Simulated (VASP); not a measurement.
# CsI (Fm-3m) in VASP: notebook

Runs on CsI. Level: PBEsol. Tasks: single point.

Program: VASP 6.6.1. These are calculated values, not measurements. Logs are shortened: lines on timing, memory, paths and dates and some standing lists are left out, and cuts for length are marked.

## Step 1: Starting point

Symmetry: Fm-3m, No. 225, cubic system. Conventional cell: a = 7.810 Å, b = 7.810 Å, c = 7.810 Å, α = 90.00°, β = 90.00°, γ = 90.00°. Cs (site symmetry m-3m) is surrounded by 6 I at 3.91 Å. Around I (site symmetry m-3m) lie 6 Cs at 3.91 Å.

The cell comes from a database or a generator and needn't be the stable form of this composition.

## Step 2: Single point, PBEsol

The input, INCAR:

```
SYSTEM = CsI
ADDGRID = .False. ; ALGO = Normal
EDIFF = 1E-6 ; ENCUT = 460
GGA = PS ; ISIF = 2
ISMEAR = 0 ; LASPH = .True.
LCHARG = .False. ; LREAL = .False.
LWAVE = .False. ; NELM = 100
PREC = Low ; SIGMA = 0.05
```

The input, KPOINTS:

```
k-points
0
Gamma
  4 4 4
  0 0 0
```

The input, POSCAR:

```
CsI
1.0
    0.0000000000      3.9050812520      3.9050812520
    3.9050812520      0.0000000000      3.9050812520
    3.9050812520      3.9050812520      0.0000000000
Cs I
1 1
Direct
    0.0068730000      0.0052240000      0.0037130000
    0.4739350000      0.5114000000      0.5078310000
```

Potentials or basis: VASP PAW PBE potentials, release 64 (Cs_sv, I).

On the command line:

```bash
cat potpaw_PBE.64/Cs_sv/POTCAR potpaw_PBE.64/I/POTCAR > POTCAR
mpirun -np 1 vasp_std > vasp.out
```

OUTCAR:

```text
SYSTEM = CsI
   EDIFF = 1E-6
   ENCUT = 460
   GGA = PS
   ISIF = 2
   ISMEAR = 0
   LASPH = .True.
   LREAL = .False.
   NELM = 100
   PREC = Low

 Found     36 irreducible k-points:

 Following reciprocal coordinates:
            Coordinates               Weight
  0.000000  0.000000  0.000000      1.000000
  0.250000  0.000000  0.000000      2.000000
  0.000000  0.250000  0.000000      2.000000
  0.000000  0.000000  0.250000      2.000000
  0.250000  0.250000  0.250000      2.000000
  0.500000  0.000000  0.000000      1.000000
   k-points           NKPTS =     36   k-points in BZ     NKDIM =     36   number of bands    NBANDS=     12
   number of dos      NEDOS =    301   number of ions     NIONS =      2
   total plane-waves  NPLWV =  27000
   dimension x,y,z NGX =    30 NGY =   30 NGZ =   30
   dimension x,y,z NGXF=    30 NGYF=   30 NGZF=   30
   ions per type =               1   1
   NGX,Y,Z   is equivalent  to a cutoff of   9.03,  9.03,  9.03 a.u.
   NGXF,Y,Z  is equivalent  to a cutoff of   9.03,  9.03,  9.03 a.u.
 SYSTEM =  CsI
   PREC   = low       normal or accurate (medium, high low for compatibility)
   ISTART =      0    job   : 0-new  1-cont  2-samecut
   ICHARG =      2    charge: 1-file 2-atom 10-const
   ISPIN  =      1    spin polarized calculation?
   LNONCOLLINEAR =      F non collinear calculations
   LSORBIT =      F    spin-orbit coupling
   LASPH  =      T    aspherical Exc in radial PAW
   ENCUT  =  460.0 eV  33.81 Ry    5.81 a.u.   9.66  9.66  9.66*2*pi/ulx,y,z
   NELM   =    100;   NELMIN=  2; NELMDL= -5     # of ELM steps
   EDIFF  = 0.1E-05   stopping-criterion for ELM
   LREAL  =      F    real-space projection
   EDIFFG = 0.1E-04   stopping-criterion for IOM
   NSW    =      0    number of steps for IOM
   IBRION =     -1    ionic relax: 0-MD 1-quasi-New 2-CG
   NFREE  =      0    steps in history (QN), initial steepest desc. (CG)
   ISIF   =      2    stress and relaxation
   ISYM   =      2    0-nonsym 1-usesym 2-fastsym
   POTIM  = 0.5000    time-step for ionic-motion
   TEBEG  =    0.0;   TEEND  =   0.0 temperature during run
   PSTRESS=    0.0 pullay stress
   NELECT =      16.0000    total number of electrons
   NUPDOWN=      -1.0000    fix difference up-down
   EMIN   =  10.00;   EMAX   =-10.00  energy-range for DOS
   EFERMI =   0.00;   METHOD = LEGACY
   ISMEAR =     0;   SIGMA  =   0.05  broadening in eV -4-tet -1-fermi 0-gaus
   EFERMI_NEDOS =   21; number of points for ismear=-14 and -15
   IALGO  =     38    algorithm
   IMIX   =      4    mixing-type and parameters
     AMIX     =   0.40;   BMIX     =  1.00
     AMIX_MAG =   1.60;   BMIX_MAG =  1.00
  volume/ion in A,a.u.               =      59.55       401.87
  Fermi-wavevector in a.u.,A,eV,Ry     =   0.838445  1.584432  9.564767  0.702991
  Thomas-Fermi vector in A             =   1.952501
   LORBIT       =      0    0 simple, 1 ext, 2 COOP (PROOUT), +10 PAW based schemes
   GGA     = PS    functional components
   LHFCALC =     F    Hartree Fock is set to
   AEXX    =    0.0000 exact exchange contribution
   IVDW    =     0    specifies the selected vdW correction
   LEPSILON=     F    determine dielectric tensor
   LRPA    =     F    only Hartree local field effects (RPA)
 non-spin polarized calculation
 Gauss-broadening in eV      SIGMA  =   0.05
  energy-cutoff  :      460.00
  volume of cell :      119.10
 maximum number of plane-waves:      2698
   NGX = 19   NGY = 19   NGZ = 19

 number of electron      16.0000021 magnetization

 Free energy of the ion-electron system (eV)
  ---------------------------------------------------
  ext. energy  EPLUGINS =         0.00000000
  ---------------------------------------------------
  free energy    TOTEN  =        -5.74703867 eV

  energy without entropy =       -5.74703867  energy(sigma->0) =       -5.74703867

 E-fermi :  -0.6386     XC(G=0):  -6.8710

 val. band max:       -0.8572391013   @ k =   0.0000   0.0000   0.0000
 cond. band min:       2.9270807089   @ k =   0.0000   0.0000   0.0000
 fundamental gap:      3.7843198102
 Fermi energy:        -0.6386128249

 k-point     1 :       0.0000    0.0000    0.0000
  band No.  band energies     occupation
      1     -20.7921      2.00000
      2     -11.0722      2.00000
      3      -7.5745      2.00000
      4      -7.5725      2.00000
      5      -7.5708      2.00000
      6      -0.8584      2.00000
      7      -0.8574      2.00000
      8      -0.8572      2.00000
      9       2.9271      0.00000
     10       4.7626      0.00000
     11       4.7758      0.00000
     12       4.7938      0.00000

 k-point     2 :       0.2500    0.0000    0.0000
  band No.  band energies     occupation
      1     -20.7884      2.00000
      2     -11.0908      2.00000
      3      -7.5764      2.00000
      4      -7.5750      2.00000
      5      -7.5516      2.00000
      6      -1.2997      2.00000
      7      -1.0316      2.00000
      8      -1.0313      2.00000
      9       3.9714      0.00000
     10       4.8206      0.00000
     11       5.3272      0.00000
     12       5.3329      0.00000

 k-point     3 :       0.0000    0.2500    0.0000
  band No.  band energies     occupation
      1     -20.7883      2.00000
      2     -11.0920      2.00000
      3      -7.5788      2.00000
      4      -7.5750      2.00000
      5      -7.5482      2.00000
      6      -1.3006      2.00000
      7      -1.0290      2.00000
      8      -1.0235      2.00000
      9       3.9755      0.00000
     10       4.7752      0.00000
     11       5.3107      0.00000
     12       5.3256      0.00000

 k-point     4 :       0.0000    0.0000    0.2500
  band No.  band energies     occupation
      1     -20.7883      2.00000
      2     -11.0920      2.00000
      3      -7.5789      2.00000
      4      -7.5750      2.00000
      5      -7.5482      2.00000
      6      -1.3006      2.00000
      7      -1.0289      2.00000
      8      -1.0233      2.00000
      9       3.9756      0.00000
     10       4.7743      0.00000
     11       5.3103      0.00000
     12       5.3255      0.00000

 k-point     5 :       0.2500    0.2500    0.2500
  band No.  band energies     occupation
      1     -20.7884      2.00000
      2     -11.0914      2.00000
      3      -7.5767      2.00000
      4      -7.5761      2.00000
      5      -7.5497      2.00000
      6      -1.3003      2.00000
      7      -1.0300      2.00000
      8      -1.0272      2.00000
      9       3.9737      0.00000
     10       4.7956      0.00000
     11       5.3160      0.00000
     12       5.3307      0.00000

 k-point     6 :       0.5000    0.0000    0.0000
  band No.  band energies     occupation
      1     -20.7846      2.00000
      2     -11.1092      2.00000
      3      -7.5782      2.00000
      4      -7.5765      2.00000
      5      -7.5336      2.00000
      6      -1.6400      2.00000
      7      -1.1889      2.00000
      8      -1.1883      2.00000
      9       4.8973      0.00000
     10       5.4479      0.00000
     11       6.4459      0.00000
     12       6.4666      0.00000

 [... further k-points ...]
[... 5 lines left out ...]
  --------------------------------------------------------------------------------------
  -------------------------------------------------------------------------------------
  Total       -0.3917407     -0.3239043     -0.3340639      0.0087046     -0.0071146      0.0081352
  in kB       -5.2697383     -4.3571956     -4.4938636      0.1170951     -0.0957060      0.1094349
  external PRESSURE =      -4.7069325 kB  Pullay stress =       0.0000000 kB

 VOLUME and BASIS-vectors are now :
 -----------------------------------------------------------------------------
  energy-cutoff  :      460.00
  volume of cell :      119.10
      direct lattice vectors                 reciprocal lattice vectors
     0.000000000  3.905081252  3.905081252    -0.128038309  0.128038309  0.128038309
     3.905081252  0.000000000  3.905081252     0.128038309 -0.128038309  0.128038309
     3.905081252  3.905081252  0.000000000     0.128038309  0.128038309 -0.128038309

 POSITION                                       TOTAL-FORCE (eV/Angst)
 -----------------------------------------------------------------------------------
      0.03490      0.04134      0.04724         0.023250     -0.075293     -0.069027
      3.98018      3.83388      3.84781        -0.023250      0.075293      0.069027
 -----------------------------------------------------------------------------------
    total drift:                               -0.004396     -0.003365     -0.003080

  FREE ENERGIE OF THE ION-ELECTRON SYSTEM (eV)
  ---------------------------------------------------
  free  energy   TOTEN  =        -5.7470386653 eV

  energy  without entropy=       -5.7470386653  energy(sigma->0) =       -5.74703867
```

It took 13 s on 1 thread of AMD EPYC 9R45 (Zen 5), shared host; peak memory 0.12 GiB.

These settings aren't checked as converged: the numbers below hold their error.

Results:

```yaml
Free_energy: -5.7470 eV
Pressure: -0.5 GPa
Largest_force: 0.105 eV/Å
Band_gap_on_the_k_mesh: 3.78 eV, direct
```

Caveat: the PAW data sets were made with another functional, which shifts forces and pressure a little; spin-orbit coupling is left out, which moves the levels of the heavy elements.

## Step 3: Single point, PBEsol

INCAR: that of step 2 with these lines changed.

```diff
@@ -7,2 +7,2 @@
 LWAVE = .False. ; NELM = 100
-PREC = Low ; SIGMA = 0.05
+PREC = Normal ; SIGMA = 0.05
```

KPOINTS is that of step 2.

The input, POSCAR:

```
CsI
1.0
    0.0000000000      3.9050812520      3.9050812520
    3.9050812520      0.0000000000      3.9050812520
    3.9050812520      3.9050812520      0.0000000000
Cs I
1 1
Direct
    0.0000000000      0.0000000000      0.0000000000
    0.5000000000      0.5000000000      0.5000000000
```

Potentials or basis: VASP PAW PBE potentials, release 64 (Cs_sv, I).

On the command line:

```bash
cat potpaw_PBE.64/Cs_sv/POTCAR potpaw_PBE.64/I/POTCAR > POTCAR
mpirun -np 1 vasp_std > vasp.out
```

Wall time 5.1 s (1 thread of AMD EPYC 9R45 (Zen 5), shared host); peak memory 0.13 GiB.

These settings aren't checked as converged: the numbers below hold their error.

Results:

| Quantity | Value |
| --- | --- |
| Free energy | -5.7546 eV |
| Pressure | -0.5 GPa |
| Band gap on the k mesh | 3.78 eV, direct |

Caveat: the PAW data sets were made with another functional, which shifts forces and pressure a little; spin-orbit coupling is left out, which moves the levels of the heavy elements.

## Step 4: Single point, PBEsol

INCAR is that of step 3.

KPOINTS is that of step 3.

The input, POSCAR:

```
CsI
1.0
    0.0000000000      3.9050812520      3.9050812520
    3.9050812520      0.0000000000      3.9050812520
    3.9050812520      3.9050812520      0.0000000000
Cs I
1 1
Direct
    0.0068730000      0.0052240000      0.0037130000
    0.4739350000      0.5114000000      0.5078310000
```

On the command line:

```bash
cat potpaw_PBE.64/Cs_sv/POTCAR potpaw_PBE.64/I/POTCAR > POTCAR
mpirun -np 1 vasp_std > vasp.out
```

Wall time 13 s (1 thread of AMD EPYC 9R45 (Zen 5), shared host); peak memory 0.16 GiB.

The run converged, but some of its settings lie outside the range that counts as converged, so its numbers aren't taken as properties of the crystal.

What came out:

- Free energy: -5.7465 eV
- Pressure: -0.5 GPa
- Largest force: 0.103 eV/Å
- Band gap on the k mesh: 3.78 eV, direct

Caveat: the PAW data sets were made with another functional, which shifts forces and pressure a little; spin-orbit coupling is left out, which moves the levels of the heavy elements.

## Step 5: Single point, PBEsol

The input, INCAR:

```
SYSTEM = CsI
ADDGRID = .False. ; ALGO = Normal
EDIFF = 1E-6 ; ENCUT = 460
GGA = PS ; ISIF = 2
ISMEAR = 0 ; LASPH = .True.
LCHARG = .False. ; LREAL = Auto
LWAVE = .False. ; NELM = 100
PREC = Accurate ; SIGMA = 0.05
```

KPOINTS is that of step 4.

The input, POSCAR:

```
CsI
1.0
    0.0000000000      3.9050812520      3.9050812520
    3.9050812520      0.0000000000      3.9050812520
    3.9050812520      3.9050812520      0.0000000000
Cs I
1 1
Direct
    0.0000000000      0.0000000000      0.0000000000
    0.5000000000      0.5000000000      0.5000000000
```

On the command line:

```bash
cat potpaw_PBE.64/Cs_sv/POTCAR potpaw_PBE.64/I/POTCAR > POTCAR
mpirun -np 1 vasp_std > vasp.out
```

It took 11 s on 1 thread of AMD EPYC 9R45 (Zen 5), shared host; peak memory 0.19 GiB.

The run converged, but some of its settings lie outside the range that counts as converged, so its numbers aren't taken as properties of the crystal.

Results:

```
Free energy            : -5.7550 eV
Pressure               : -0.5 GPa
Band gap on the k mesh : 3.78 eV, direct
```

Caveat: the PAW data sets were made with another functional, which shifts forces and pressure a little; spin-orbit coupling is left out, which moves the levels of the heavy elements.

## Step 6: Single point, PBEsol

INCAR is that of step 5.

KPOINTS is that of step 5.

The input, POSCAR:

```
CsI
1.0
    0.0000000000      3.9050812520      3.9050812520
    3.9050812520      0.0000000000      3.9050812520
    3.9050812520      3.9050812520      0.0000000000
Cs I
1 1
Direct
    0.0068730000      0.0052240000      0.0037130000
    0.4739350000      0.5114000000      0.5078310000
```

Potentials or basis: VASP PAW PBE potentials, release 64 (Cs_sv, I).

On the command line:

```bash
cat potpaw_PBE.64/Cs_sv/POTCAR potpaw_PBE.64/I/POTCAR > POTCAR
mpirun -np 1 vasp_std > vasp.out
```

OUTCAR:

```text
SYSTEM = CsI
   EDIFF = 1E-6
   ENCUT = 460
   GGA = PS
   ISIF = 2
   ISMEAR = 0
   LASPH = .True.
   LREAL = Auto
   NELM = 100
   PREC = Accurate

 Found     36 irreducible k-points:

 Following reciprocal coordinates:
            Coordinates               Weight
  0.000000  0.000000  0.000000      1.000000
  0.250000  0.000000  0.000000      2.000000
  0.000000  0.250000  0.000000      2.000000
  0.000000  0.000000  0.250000      2.000000
  0.250000  0.250000  0.250000      2.000000
  0.500000  0.000000  0.000000      1.000000
   k-points           NKPTS =     36   k-points in BZ     NKDIM =     36   number of bands    NBANDS=     12
   number of dos      NEDOS =    301   number of ions     NIONS =      2
   total plane-waves  NPLWV =  64000
   dimension x,y,z NGX =    40 NGY =   40 NGZ =   40
   dimension x,y,z NGXF=    80 NGYF=   80 NGZF=   80
   ions per type =               1   1
   NGX,Y,Z   is equivalent  to a cutoff of  12.04, 12.04, 12.04 a.u.
   NGXF,Y,Z  is equivalent  to a cutoff of  24.08, 24.08, 24.08 a.u.
 SYSTEM =  CsI
   PREC   = accura    normal or accurate (medium, high low for compatibility)
   ISTART =      0    job   : 0-new  1-cont  2-samecut
   ICHARG =      2    charge: 1-file 2-atom 10-const
   ISPIN  =      1    spin polarized calculation?
   LNONCOLLINEAR =      F non collinear calculations
[... 62 lines left out ...]
  band No.  band energies     occupation
      1     -20.7921      2.00000
      2     -11.0728      2.00000
      3      -7.5746      2.00000
      4      -7.5724      2.00000
      5      -7.5708      2.00000
      6      -0.8585      2.00000
      7      -0.8576      2.00000
      8      -0.8574      2.00000
      9       2.9265      0.00000
     10       4.7623      0.00000
     11       4.7755      0.00000
     12       4.7935      0.00000
[... 61 lines left out ...]
 k-point     6 :       0.5000    0.0000    0.0000
  band No.  band energies     occupation
      1     -20.7846      2.00000
      2     -11.1097      2.00000
      3      -7.5783      2.00000
      4      -7.5764      2.00000
      5      -7.5336      2.00000
      6      -1.6402      2.00000
      7      -1.1890      2.00000
      8      -1.1884      2.00000
      9       4.8967      0.00000
     10       5.4474      0.00000
     11       6.4456      0.00000
     12       6.4664      0.00000

 [... further k-points ...]
[... 5 lines left out ...]
  --------------------------------------------------------------------------------------
  -------------------------------------------------------------------------------------
  Total       -0.3914666     -0.3244808     -0.3351950      0.0062568     -0.0142151      0.0061545
  in kB       -5.2660513     -4.3649510     -4.5090791      0.0841671     -0.1912236      0.0827909
  external PRESSURE =      -4.7133605 kB  Pullay stress =       0.0000000 kB

 VOLUME and BASIS-vectors are now :
 -----------------------------------------------------------------------------
  energy-cutoff  :      460.00
  volume of cell :      119.10
      direct lattice vectors                 reciprocal lattice vectors
     0.000000000  3.905081252  3.905081252    -0.128038309  0.128038309  0.128038309
     3.905081252  0.000000000  3.905081252     0.128038309 -0.128038309  0.128038309
     3.905081252  3.905081252  0.000000000     0.128038309  0.128038309 -0.128038309

 POSITION                                       TOTAL-FORCE (eV/Angst)
 -----------------------------------------------------------------------------------
      0.03490      0.04134      0.04724         0.024445     -0.073843     -0.066089
      3.98018      3.83388      3.84781        -0.024445      0.073843      0.066089
 -----------------------------------------------------------------------------------
    total drift:                                0.000726      0.000953     -0.003032

  FREE ENERGIE OF THE ION-ELECTRON SYSTEM (eV)
  ---------------------------------------------------
  free  energy   TOTEN  =        -5.7471076114 eV

  energy  without entropy=       -5.7471076114  energy(sigma->0) =       -5.74710761
```

It took 34 s on 1 thread of AMD EPYC 9R45 (Zen 5), shared host; peak memory 0.2 GiB.

The run converged, but some of its settings lie outside the range that counts as converged, so its numbers aren't taken as properties of the crystal.

Results:

```yaml
Free_energy: -5.7471 eV
Pressure: -0.5 GPa
Largest_force: 0.102 eV/Å
Band_gap_on_the_k_mesh: 3.78 eV, direct
```

Caveat: the PAW data sets were made with another functional, which shifts forces and pressure a little; spin-orbit coupling is left out, which moves the levels of the heavy elements.
